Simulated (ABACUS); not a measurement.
# Zr (P6_3/mmc) in ABACUS: notebook, part 2 of 2

ABACUS 3.10.1. The steps go on from the part before.

### 3 Equation of state, LDA, 21.88 Å³/atom (volume scaled by 0.94)

INPUT

```
INPUT_PARAMETERS
suffix              Zr
calculation         scf
basis_type          pw
pseudo_dir          ./
symmetry            1
dft_functional      pz
ecutwfc             40
pseudo_rcut         10
nspin               1
nbands              16
ks_solver           dav
smearing_method     fd
smearing_sigma      0.00367493
scf_thr             1e-08
scf_nmax            100
mixing_type         broyden
mixing_beta         0.7
cal_force           1
cal_stress          1
ecutrho             320
kpar                4
```

STRU

```
ATOMIC_SPECIES
Zr 91.2240 zr_lda_v1.uspp.F.UPF

LATTICE_CONSTANT
1.8897261246

LATTICE_VECTORS
3.1660223034 0.0000000000 0.0000000000
-1.5830111517 2.7418557436 0.0000000000
0.0000000000 0.0000000000 5.0419297016

ATOMIC_POSITIONS
Direct

Zr
0.0
2
0.6666666667 0.3333333333 0.7500000000 1 1 1
0.3333333333 0.6666666667 0.2500000000 1 1 1
```

KPT

```
K_POINTS
0
Gamma
7 7 4 0 0 0
```

Potentials or basis: GBRV ultrasoft 1.5 LDA, plane waves.

Run with:

```
$ OMP_NUM_THREADS=1 mpirun -np 4 abacus > log
```

running log:

```text
ABACUS v3.10.1

               Atomic-orbital Based Ab-initio Computation at UStc

 ------------------------------------------------------------------------------------

 READING GENERAL INFORMATION
                           global_out_dir = OUT.Zr/
                           global_in_card = INPUT
                               pseudo_dir = ./
                              orbital_dir =
                                    DSIZE = 4
                                    GSIZE = 1

 READING UNITCELL INFORMATION
                                    ntype = 1
                  lattice constant (Bohr) = 1.88973
              lattice constant (Angstrom) = 1

 READING ATOM TYPE 1
                               atom label = Zr
                      L=0, number of zeta = 1
                      L=1, number of zeta = 1
                      L=2, number of zeta = 1
             number of atom for this type = 2

                        TOTAL ATOM NUMBER = 2
DIRECT COORDINATES
    atom                   x                   y                   z     mag                  vx                  vy                  vz
taud_Zr1            0.6666666667        0.3333333333        0.7500000000  0.0000        0.0000000000        0.0000000000        0.0000000000
taud_Zr2            0.3333333333        0.6666666667        0.2500000000  0.0000        0.0000000000        0.0000000000        0.0000000000

                          Volume (Bohr^3) = 295.36
                             Volume (A^3) = 43.7678

 Lattice vectors: (Cartesian coordinate: in unit of a_0)
             +3.16602                  +0                  +0
             -1.58301            +2.74186                  +0
                   +0                  +0            +5.04193
 Reciprocal vectors: (Cartesian coordinate: in unit of 2 pi/a_0)
            +0.315854           +0.182358                  -0
                   -0           +0.364716                  -0
                   +0                  -0           +0.198337
 The esolver type has been set to : ksdft_pw

                PAO radial cut off (Bohr) = 10

 Read in pseudopotential file is zr_lda_v1.uspp.F.UPF
                     pseudopotential type = US
          exchange-correlation functional = PZ
                 nonlocal core correction = 1
                        valence electrons = 12
                                     lmax = 2
                           number of zeta = 5
                     number of projectors = 6
                           L of projector = 0
                           L of projector = 0
                           L of projector = 1
                           L of projector = 1
                           L of projector = 2
                           L of projector = 2
     initial pseudo atomic orbital number = 26

 SETUP THE ELECTRONS NUMBER
            electron number of element Zr = 12
      total electron number of element Zr = 24
            AUTOSET number of electrons:  = 24
                           occupied bands = 12
                                   NBANDS = 16
                                   NLOCAL = 18

%%%%%%%%%%%%%%%%%%%%%%%%%%%%%%%%%%%%%%%%%%%%%%%%%%%%%%%%%%%%%%%%%%%%%%%%%%%%%%%%%%%%%%%%%%%%%%%%%%%%%%%%%%
 Warning: the number of valence electrons in pseudopotential > 4 for Zr: [Kr] 4d2 5s2
 Pseudopotentials with additional electrons can yield (more) accurate outcomes, but may be less efficient.
 If you're confident that your chosen pseudopotential is appropriate, you can safely ignore this warning.
%%%%%%%%%%%%%%%%%%%%%%%%%%%%%%%%%%%%%%%%%%%%%%%%%%%%%%%%%%%%%%%%%%%%%%%%%%%%%%%%%%%%%%%%%%%%%%%%%%%%%%%%%%

 SETUP THE PLANE WAVE BASIS
 energy cutoff for charge/potential (unit:Ry) = 160
            fft grid for charge/potential = [ 25, 25, 40 ]
                        fft grid division = [ 1, 1, 1 ]
        big fft grid for charge/potential = [ 36, 36, 60 ]
                                     nbxx = 77760
                                     nrxx = 25000

 SETUP PLANE WAVES FOR CHARGE/POTENTIAL
                    number of plane waves = 10047
[... 124 lines left out ...]

                               nkstot now = 24
[... K-POINTS DIRECT COORDINATES: 24 rows ...]

           k-point number in this process = 6
       minimum distributed K point number = 6
[... stars of the k points ...]

[... K-POINTS CARTESIAN COORDINATES: 6 rows ...]

[... K-POINTS DIRECT COORDINATES: 6 rows ...]

 SETUP PLANE WAVES FOR WAVE FUNCTIONS
     energy cutoff for wavefunc (unit:Ry) = 40
              fft grid for wave functions = [ 25, 25, 40 ]
                    number of plane waves = 1617
                         number of sticks = 121

 PARALLEL PW FOR WAVE FUNCTIONS
     PROC   COLUMNS(POT)             PW
        1            121           1617
 --------------- sum -------------------
        1            121           1617

 SETUP NONLOCAL PSEUDOPOTENTIALS IN PLANE WAVE BASIS
 Zr non-local projectors:
 projector 1 L=0
 projector 2 L=0
 projector 3 L=1
 projector 4 L=1
 projector 5 L=2
 projector 6 L=2
      TOTAL NUMBER OF NONLOCAL PROJECTORS = 36

 Init Non-Local PseudoPotential table :
 Init Non-Local-Pseudopotential done.

                                     npwx = 1266

 Make real space PAO into reciprocal space.
       max mesh points in Pseudopotential = 709
     dq(describe PAO in reciprocal space) = 0.01
                                    max q = 763

 number of pseudo atomic orbitals for Zr is 5
WARNING: norm of atomic wavefunction # 3 of atomic type Zr is 0.999936, renormalized
WARNING: norm of atomic wavefunction # 4 of atomic type Zr is 0.999616, renormalized
WARNING: norm of atomic wavefunction # 5 of atomic type Zr is 0.989317, renormalized

 -------------------------------------------
 SELF-CONSISTENT
 -------------------------------------------
                                 init_chg = atomic

 PW ALGORITHM --------------- ION=   1  ELEC=   1--------------------------------

 Notice: Threshold on eigenvalues was too large.
 hsover_error=0.24 > DRHO=0.0323896
 Origin diag ethr = 0.01
 New diag ethr = 0.000134957

 Density error is 0.032438039077
                          Error Threshold = 0.000134956583234
----------------------------------------------------------
     Energy           Rydberg                 eV
----------------------------------------------------------
 E_KohnSham     -198.5871316278      -2701.9165396144
 E_Harris       -199.8190743744      -2718.6779805780
 E_Fermi        1.1150908648         15.1715895495
----------------------------------------------------------
[... 51 lines left out ...]
 Density error is 5.93552520225e-10
                          Error Threshold = 6.8284165081e-11
----------------------------------------------------------
     Energy           Rydberg                 eV
----------------------------------------------------------
 E_KohnSham     -198.5923179050      -2701.9871025361
 E_KS(sigma->0) -198.5914900394      -2701.9758388466
 E_Harris       -198.5923409612      -2701.9874162306
 E_band         -12.4056769851       -168.7878945447
 E_one_elec     -31.7650713449       -432.1859676665
 E_Hartree      25.9907936045        353.6228885633
 E_xc           -35.4668883275       -482.5517715840
 E_Ewald        -157.3494961060      -2140.8497244699
 E_entropy(-TS) -0.0016557312        -0.0225273790
 E_descf        0.0000000000         0.0000000000
 E_exx          0.0000000000         0.0000000000
 E_Fermi        1.1005019775         14.9730975549
----------------------------------------------------------

 charge density convergence is achieved
 final etot is -2701.9871025 eV
 EFERMI = 14.973097555 eV

 STATE ENERGY(eV) AND OCCUPATIONS    NSPIN == 1
 1/6 kpoint (Cartesian) = 0.0000 0.0000 0.0000 (1243 pws)
       1       -33.6658      0.0102041
       2       -33.4633      0.0102041
       3       -12.3672      0.0102041
       4       -11.3009      0.0102041
       5       -11.3009      0.0102041
       6       -11.1282      0.0102041
[... 8 lines left out ...]
      15        16.5158    4.06430e-16
      16        16.5158    4.06430e-16
[... 77 lines left out ...]
       4       -11.9402       0.122449
       5       -11.8319       0.122449
       6       -11.5573       0.122449
[... 8 lines left out ...]
      15        16.0691    3.70227e-11
      16        18.3255    9.31211e-31

------------------------------------------------------------------------------------------
 TOTAL-FORCE (eV/Angstrom)
------------------------------------------------------------------------------------------
                       Zr1         0.0000000000         0.0000000000         0.0000000000
                       Zr2         0.0000000000         0.0000000000         0.0000000000
------------------------------------------------------------------------------------------

----------------------------------------------------------------
 TOTAL-STRESS (KBAR)
----------------------------------------------------------------
        -2.5563309617        -0.0000000000         0.0000000000
         0.0000000000        -2.5563309619        -0.0000000000
        -0.0000000000         0.0000000000        -2.6690112577
----------------------------------------------------------------
 TOTAL-PRESSURE: -2.593891 KBAR

 --------------------------------------------
 !FINAL_ETOT_IS -2701.9871025360748718 eV
 --------------------------------------------
```

Results:

```
Free energy            : -2701.9871 eV
Pressure               : -0.3 GPa
Band gap on the k mesh : none (metal or under the smearing width)
```

### 4 Equation of state, LDA, 22.82 Å³/atom (volume scaled by 0.98)

INPUT is that of step 3.

STRU

```
ATOMIC_SPECIES
Zr 91.2240 zr_lda_v1.uspp.F.UPF

LATTICE_CONSTANT
1.8897261246

LATTICE_VECTORS
3.2103080712 0.0000000000 0.0000000000
-1.6051540356 2.7802083436 0.0000000000
0.0000000000 0.0000000000 5.1124553350

ATOMIC_POSITIONS
Direct

Zr
0.0
2
0.6666666667 0.3333333333 0.7500000000 1 1 1
0.3333333333 0.6666666667 0.2500000000 1 1 1
```

KPT is that of step 3.

Run with:

```
$ OMP_NUM_THREADS=1 mpirun -np 4 abacus > log
```

Results (log left out):

| Property | Result |
| --- | --- |
| Free energy | -2701.9606 eV |
| Pressure | -4.3 GPa |
| Band gap on the k mesh | none (metal or under the smearing width) |

### 5 Equation of state, LDA, 23.75 Å³/atom (volume scaled by 1.02)

INPUT is that of step 4.

STRU

```
ATOMIC_SPECIES
Zr 91.2240 zr_lda_v1.uspp.F.UPF

LATTICE_CONSTANT
1.8897261246

LATTICE_VECTORS
3.2534045973 0.0000000000 0.0000000000
-1.6267022986 2.8175310300 0.0000000000
0.0000000000 0.0000000000 5.1810870861

ATOMIC_POSITIONS
Direct

Zr
0.0
2
0.6666666667 0.3333333333 0.7500000000 1 1 1
0.3333333333 0.6666666667 0.2500000000 1 1 1
```

KPT is that of step 4.

Run with:

```
$ OMP_NUM_THREADS=1 mpirun -np 4 abacus > log
```

The run converged. Its results:

```yaml
Free_energy: -2701.8914 eV
Pressure: -7.6 GPa
Band_gap_on_the_k_mesh: none (metal or under the smearing width)
```

### 6 Equation of state, LDA, 24.68 Å³/atom (volume scaled by 1.06)

INPUT is that of step 5.

STRU

```
ATOMIC_SPECIES
Zr 91.2240 zr_lda_v1.uspp.F.UPF

LATTICE_CONSTANT
1.8897261246

LATTICE_VECTORS
3.2953886421 0.0000000000 0.0000000000
-1.6476943210 2.8538902793 0.0000000000
0.0000000000 0.0000000000 5.2479471970

ATOMIC_POSITIONS
Direct

Zr
0.0
2
0.6666666667 0.3333333333 0.7500000000 1 1 1
0.3333333333 0.6666666667 0.2500000000 1 1 1
```

KPT is that of step 5.

Potentials or basis: GBRV ultrasoft 1.5 LDA, plane waves.

Run with:

```
$ OMP_NUM_THREADS=1 mpirun -np 4 abacus > log
```

The run converged. Its results:

| Item | Value |
| --- | --- |
| Free energy | -2701.7864 eV |
| Pressure | -10.4 GPa |
| Band gap on the k mesh | none (metal or under the smearing width) |

### 7 Equation of state, LDA

No new run: the results of the series are fitted here.

What came out:

```
Equilibrium volume                        : 21.84 Å³/atom (rough: see the caveat)
Bulk modulus at fixed shape and positions : 103 GPa (rough)
```

Energy against volume, from the lowest point:
```
volume (Å³/atom)  energy (meV/atom)
          21.884               0.00
          22.815              13.27
          23.746              47.86
          24.678             100.36
```

Caveat: the minimum lies near or beyond the end of the volumes run; the cell was scaled at fixed shape and fractional positions, which overstates the stiffness of a crystal with free parameters, most of all of layers and chains.
